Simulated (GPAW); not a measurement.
# MoPt (P-6m2) in GPAW: convergence with density grid spacing (A)

Aim: find how far density grid spacing (A) must go before the results for MoPt settle, at RPBE. This setting moves, with any that are tied to it; all else stays.

Everything below comes from runs of GPAW 26.7.0. Logs are shortened: lines on timing, memory, paths and dates and some standing lists are left out, and cuts for length are marked. The log counts tension as positive stress, the text compression.

### Step 1. Starting point

Symmetry: P-6m2, No. 187, hexagonal system. Conventional cell: a = 2.821 Å, b = 2.821 Å, c = 4.527 Å, α = 90.00°, β = 90.00°, γ = 120.00°. Pt (site symmetry -6m2) has 6 Mo at 2.79 Å and 6 Pt at 2.82 Å as nearest neighbours. Around Mo (site symmetry -6m2) lie 6 Pt at 2.79 Å and 6 Mo at 2.82 Å.

The cell comes from a database or a generator and needn't be the stable form of this composition.

### Step 2. With density grid spacing (A) 0.24

File run.py:

```python
from ase.dft.bandgap import bandgap
from ase.io import read, write
from ase.units import GPa
from gpaw import GPAW, PW

atoms = read('POSCAR')

calc = GPAW(mode=PW(600),
            h=0.24,
            xc='RPBE',
            kpts={'size': (8, 8, 5), 'gamma': True},
            occupations={'name': 'fermi-dirac', 'width': 0.05},
            nbands=28,
            convergence={'density': 1e-05, 'energy': 1e-05},
            maxiter=100,
            txt='gpaw.txt')
atoms.calc = calc
energy = atoms.get_potential_energy()
forces = atoms.get_forces()
stress = atoms.get_stress()
calc.write('gs.gpw')
write('result.traj', atoms)
print(f'Energy: {energy:.6f} eV')
print('Forces (eV/A):')
print(forces.round(4))
print('Stress (GPa):', (stress / GPa).round(3))
print('Fermi level:', round(calc.get_fermi_level(), 4), 'eV')
print(f'Gap: {bandgap(calc)[0]:.4f} eV, direct: {bandgap(calc, direct=True)[0]:.4f} eV')
```

File POSCAR:

```
MoPt
1.0
    2.8214747274      0.0000000000      0.0000000000
   -1.4107373637      2.4434687900      0.0000000000
    0.0000000000      0.0000000000      4.5270880000
Pt Mo
1 1
Direct
    0.3333333333      0.6666666667      0.5000000000
    0.6666666667      0.3333333333      0.0000000000
```

Potentials or basis: the program's PAW data sets (release 1.2.1) made for this functional, pw.

Launch:

```sh
$ OMP_NUM_THREADS=1 python run.py
```

gpaw.txt:

```text
__  _  _
 | _ |_)|_||  |
 |__||  | ||/\| - 26.7.0

Input parameters:
  mode=PW(ecut=600.0),
  convergence={'density': 1e-05, 'energy': 1e-05},
  h=0.24,
  kpts=MonkhorstPack(size=(8, 8, 5), gamma=True),
  maxiter=100,
  nbands=28,
  occupations=Occupations(name='fermi-dirac', width=0.05),
  xc=XC(name='RPBE')

Diagonalizing LCAO Hamiltonian
Converting LCAO to pw mode

        Pt

          Mo

Atoms  # Å, Bohr magnetons
|   | symbol |         x |        y |        z |    initial magnetic moments |
|---|--------|-----------|----------|----------|-----------------------------|
| 0 |     Pt | -0.000000 | 1.628979 | 2.263544 | ( 0.0000,  0.0000,  0.0000) |
| 1 |     Mo |  1.410737 | 0.814490 | 0.000000 | ( 0.0000,  0.0000,  0.0000) |

Unit cell  # Å
| periodic |         x |        y |        z |  lengths |     angles |
|----------|-----------|----------|----------|----------|------------|
|      yes |  2.821475 | 0.000000 | 0.000000 | 2.821475 |  90.000000 |
|      yes | -1.410737 | 2.443469 | 0.000000 | 2.821475 |  90.000000 |
|      yes |  0.000000 | 0.000000 | 4.527088 | 4.527088 | 120.000000 |

Number of symmetries: 12
Symmetry operations  # r_c * U_cc + t_c -> r_c
|    | kind |            matrix            |
|----|------|------------------------------|
|  0 |  σ   |  1, 1, 0,  0,-1, 0,  0, 0, 1 |
|  1 |  C2  |  1, 1, 0,  0,-1, 0,  0, 0,-1 |
|  2 |  E   |  1, 0, 0,  0, 1, 0,  0, 0, 1 |
|  3 |  σ   |  1, 0, 0,  0, 1, 0,  0, 0,-1 |
|  4 |  C3  |  0, 1, 0, -1,-1, 0,  0, 0, 1 |
|  5 |  S3  |  0, 1, 0, -1,-1, 0,  0, 0,-1 |
|  6 |  σ   |  0,-1, 0, -1, 0, 0,  0, 0, 1 |
|  7 |  C2  |  0,-1, 0, -1, 0, 0,  0, 0,-1 |
|  8 |  σ   | -1, 0, 0,  1, 1, 0,  0, 0, 1 |
|  9 |  C2  | -1, 0, 0,  1, 1, 0,  0, 0,-1 |
| 10 |  C3  | -1,-1, 0,  1, 0, 0,  0, 0, 1 |
| 11 |  S3  | -1,-1, 0,  1, 0, 0,  0, 0,-1 |

BZ-sampling:
  Number of BZ points: 320
  Number of IBZ points: 30

  Monkhorst-Pack size: [8, 8, 5]
  Monkhorst-Pack shift: [0.0625, 0.0625, 0.0]

K-points  # in reciprocal-cell coordinates
|     |                                coordinates |     weight |
|-----|--------------------------------------------|------------|
|   0 | (  0.00000000,   0.00000000,   0.00000000) | 0.00312500 |
|   1 | (  0.00000000,   0.00000000,   0.20000000) | 0.00625000 |
|   2 | (  0.00000000,   0.00000000,   0.40000000) | 0.00625000 |
|   3 | (  0.12500000,   0.00000000,   0.00000000) | 0.01875000 |
|   4 | (  0.12500000,   0.00000000,   0.20000000) | 0.03750000 |
|   5 | (  0.12500000,   0.00000000,   0.40000000) | 0.03750000 |
|   6 | (  0.25000000,  -0.12500000,   0.00000000) | 0.01875000 |
|   7 | (  0.25000000,  -0.12500000,   0.20000000) | 0.03750000 |
|   8 | (  0.25000000,  -0.12500000,   0.40000000) | 0.03750000 |
|   9 | (  0.25000000,   0.00000000,   0.00000000) | 0.01875000 |
| ... |                                            |            |
|  29 | (  0.50000000,   0.50000000,   0.40000000) | 0.01875000 |

Plane wave coefficients: 1087
Cutoff: 600.0 eV

Spin-components: 1 (collinear spins)
Bands:           28
Projectors:      12
Spin-degeneracy: 2
Datatype:        complex128

Parallelization:
  kpt:    1
  domain: 1
  band:   1

Density:
  Valence electrons: 30.0
  Components: 1
  Grid points: [12 12 20]
  Charge: 0.0  # |e|

Potential:
  Grid points: [12 12 20]

species:
  Pt:
    name:    Platinum
    Z:       78.0
    valence: 16
    core:    62
    charge:  0.0  # [|e|]
    compensation charges:
      type: gauss
      rc: 0.41  # [Å]
      lmax: 2
    cutoffs:
      filter: 2.26  # [Å]
      core: 2.26  # [Å]
    projectors
    | kind |    occ | energy [eV] | rcut [Å] |
    |------|--------|-------------|----------|
    |   6s |  1.000 |      -5.516 |    1.307 |
    |   5p |  6.000 |     -55.971 |    1.371 |
    |   6p |  0.000 |      -0.856 |    1.371 |
    |   5d |  9.000 |      -6.087 |    1.307 |
    |    s |        |      21.695 |    1.307 |
    |    d |        |      21.125 |    1.307 |

    Using partial waves for Pt as LCAO basis

  Mo:
    name:    Molybdenum
    Z:       42.0
    valence: 14
    core:    28
    charge:  0.0  # [|e|]
    compensation charges:
      type: gauss
      rc: 0.38  # [Å]
      lmax: 2
    cutoffs:
      filter: 2.16  # [Å]
      core: 1.42  # [Å]
    projectors
    | kind |    occ | energy [eV] | rcut [Å] |
    |------|--------|-------------|----------|
    |   4s |  2.000 |     -64.254 |    1.238 |
    |   5s |  1.000 |      -3.985 |    1.238 |
    |   4p |  6.000 |     -38.450 |    1.296 |
    |   5p |  0.000 |      -1.035 |    1.296 |
    |   4d |  5.000 |      -3.699 |    1.296 |
    |    d |        |      23.512 |    1.296 |

    Using partial waves for Mo as LCAO basis

Reference energy: -610531.384705  # eV

eigensolver:
  PPCG
  Converge bands: occupied
  niter=2

density mixing:
  MSR1-Mixer
  Pratt-step length: 0.05
  Maximum mixing coefficient: 0.75
  Old densities: 10
  SVD Regularization: 0.005
  Good broyden scale: 1.0
  Trust region scale: 1.0
  Backstep threshold: 4.0
  History deletion threshold: 6.0
  Fourier metric: weight=20.0, sigma=0.015

occupation numbers:
  Fermi-Dirac:
    width: 0.0500  # eV

poisson solver:
  ecut: 4800.0  # eV

xc functional:
  name: RPBE with 2 nearest neighbor stencil

convergence criteria:
- Maximum integral of absolute [dens]ity change: 1e-05 electrons / valence electron
- Maximum [total energy] change in last 3 cyles: 1e-05 eV / valence electron
- Maximum integral of absolute [eigenst]ate change: 4e-08 eV^2 / valence electron
maximum number of iterations: 100

SCF iterations
|iter     | |      energy | eigst |  dens |
|---------|-|-------------|-------|-------|
|iter:   1| |  -18.352803 | +0.31 |       |
|iter:   2| |  -17.925624 | -2.24 | -1.03 |
|iter:   3| |  -17.203264 | -1.75 | -1.09 |
|iter:   4| |  -16.764521 | -2.18 | -1.31 |
|iter:   5| |  -16.762838 | -3.45 | -2.10 |
|iter:   6| |  -16.764939 | -3.42 | -2.30 |
|iter:   7| |  -16.765261 | -4.49 | -2.89 |
|iter:   8| |  -16.765310 | -5.96 | -3.66 |
|iter:   9| |  -16.765338c| -6.05 | -3.84 |
|iter:  10| |  -16.765340c| -7.78c| -4.52 |
|iter:  11| |  -16.765342c| -7.62c| -4.93 |
|iter:  12| |  -16.765342c| -8.40c| -5.82c|

Converged in 12 steps
Energy contributions relative to reference atoms: (reference = -610531.384705)

Energy contributions:
  Kinetic:         -23.929908
  Coulomb:          15.585080
  Zero:             -0.794818
  External:          0.000000
  Xc:               -7.615229
  Entropy:          -0.020933
  Spinorbit:         0.000000
  ----------------------------
  Free energy:     -16.775808
  Extrapolated:    -16.765342

dipole moment: (0.051014, -0.029452, -16.911185)  # |e|*Ang

Fermi level: 12.901
Eigenvalues  # (at kpt = [0.000, 0.000, 0.000])
| band index |      eig [eV] | occ [0-2] |
|------------|---------------|-----------|
|          0 |       -48.333 |     2.000 |
|        ... |               |           |
|          8 |         6.566 |     2.000 |
|          9 |         9.022 |     2.000 |
|         10 |         9.023 |     2.000 |
|         11 |        10.415 |     2.000 |
|         12 |        10.417 |     2.000 |
|         13 |        10.417 |     2.000 |
[... 8 lines left out ...]
|         22 |        29.813 |     0.000 |
|         23 |        33.416 |     0.000 |
|        ... |               |           |
|         27 |        35.331 |     0.000 |

No gap
No difference between direct/indirect transitions

Forces  # eV/Ang
|        x |       y |       z |
|----------|---------|---------|
| -0.00000 | 0.00000 | 0.00000 |  # Pt   0
|  0.00000 | 0.00000 | 0.00000 |  # Mo   1

Stress tensor  # eV/Ang^3
|        x |        y |         z |
|----------|----------|-----------|
| 0.000696 | 0.000000 |  0.000000 |
| 0.000000 | 0.000696 |  0.000000 |
| 0.000000 | 0.000000 | -0.036338 |

# Writing to gs.gpw (mode='')
```

It took 14 s on 1 thread of Arm Neoverse V1, shared host; peak memory 0.15 GiB.

What came out:

```yaml
Free_energy: -16.7758 eV
Pressure: 1.9 GPa
Band_gap_on_the_k_mesh: none (metal or under the smearing width)
```

### Step 3. With density grid spacing (A) 0.2

run.py: that of step 2 with these lines changed.

```diff
@@ -8,3 +8,3 @@
 calc = GPAW(mode=PW(600),
-            h=0.24,
+            h=0.2,
             xc='RPBE',
```

POSCAR is that of step 2.

Potentials or basis: the program's PAW data sets (release 1.2.1) made for this functional, pw.

Launch:

```sh
$ OMP_NUM_THREADS=1 python run.py
```

Run time: 18 s. Hardware: 1 thread of Arm Neoverse V1, shared host; peak memory 0.15 GiB.

Results:

- Free energy: -16.7748 eV
- Pressure: 1.8 GPa
- Band gap on the k mesh: none (metal or under the smearing width)

### Step 4. With density grid spacing (A) 0.17

run.py: that of step 3 with these lines changed.

```diff
@@ -8,3 +8,3 @@
 calc = GPAW(mode=PW(600),
-            h=0.2,
+            h=0.17,
             xc='RPBE',
```

POSCAR is that of step 3.

Launch:

```sh
$ OMP_NUM_THREADS=1 python run.py
```

It took 26 s on 1 thread of Arm Neoverse V1, shared host; peak memory 0.16 GiB.

Results:

| Property | Result |
| --- | --- |
| Free energy | -16.7748 eV |
| Pressure | 1.8 GPa |
| Band gap on the k mesh | none (metal or under the smearing width) |

### Step 5. With density grid spacing (A) 0.15

run.py: that of step 4 with these lines changed.

```diff
@@ -8,3 +8,3 @@
 calc = GPAW(mode=PW(600),
-            h=0.17,
+            h=0.15,
             xc='RPBE',
```

POSCAR is that of step 4.

Launch:

```sh
$ OMP_NUM_THREADS=1 python run.py
```

Wall time 23 s (1 thread of Arm Neoverse V1, shared host); peak memory 0.17 GiB.

Results (log left out):

```yaml
Free_energy: -16.7748 eV
Pressure: 1.8 GPa
Band_gap_on_the_k_mesh: none (metal or under the smearing width)
```

### Step 6. With density grid spacing (A) 0.13

run.py: that of step 5 with these lines changed.

```diff
@@ -8,3 +8,3 @@
 calc = GPAW(mode=PW(600),
-            h=0.15,
+            h=0.13,
             xc='RPBE',
```

POSCAR is that of step 5.

Potentials or basis: the program's PAW data sets (release 1.2.1) made for this functional, pw.

Launch:

```sh
$ OMP_NUM_THREADS=1 python run.py
```

Run time: 44 s. Hardware: 1 thread of Arm Neoverse V1, shared host; peak memory 0.2 GiB.

The run converged. Its results:

```yaml
Free_energy: -16.7748 eV
Pressure: 1.8 GPa
Band_gap_on_the_k_mesh: none (metal or under the smearing width)
```

### Step 7. With density grid spacing (A) 0.11

run.py: that of step 6 with these lines changed.

```diff
@@ -8,3 +8,3 @@
 calc = GPAW(mode=PW(600),
-            h=0.13,
+            h=0.11,
             xc='RPBE',
```

POSCAR is that of step 6.

Launch:

```sh
$ OMP_NUM_THREADS=1 python run.py
```

Wall time 63 s (1 thread of Arm Neoverse V1, shared host); peak memory 0.23 GiB.

Results (log left out):

| Item | Value |
| --- | --- |
| Free energy | -16.7748 eV |
| Pressure | 1.8 GPa |
| Band gap on the k mesh | none (metal or under the smearing width) |

### Step 8. With density grid spacing (A) 0.09

run.py: that of step 7 with these lines changed.

```diff
@@ -8,3 +8,3 @@
 calc = GPAW(mode=PW(600),
-            h=0.11,
+            h=0.09,
             xc='RPBE',
```

POSCAR is that of step 7.

Launch:

```sh
$ OMP_NUM_THREADS=1 python run.py
```

It took 76 s on 1 thread of Arm Neoverse V1, shared host; peak memory 0.31 GiB.

It converged, with:

```yaml
Free_energy: -16.7748 eV
Pressure: 1.8 GPa
Band_gap_on_the_k_mesh: none (metal or under the smearing width)
```

### Step 9. Result

```tsv
density grid spacing (A)	energy less the tightest run, at zero smearing (meV/atom)	SCF cycles	CPU time (s)	peak memory (GiB)
0.24	-0.48	12	14	0.15
0.2	0.05	12	18	0.15
0.17	0.02	12	26	0.16
0.15	0.01	12	23	0.17
0.13	0.01	12	44	0.2
0.11	0.00	12	63	0.23
0.09	0.00	12	76	0.31
```

Against the tightest run, the energy stays within 1 meV/atom from 0.24 on. The tightest run that finished is the yardstick and may itself not be fully converged.
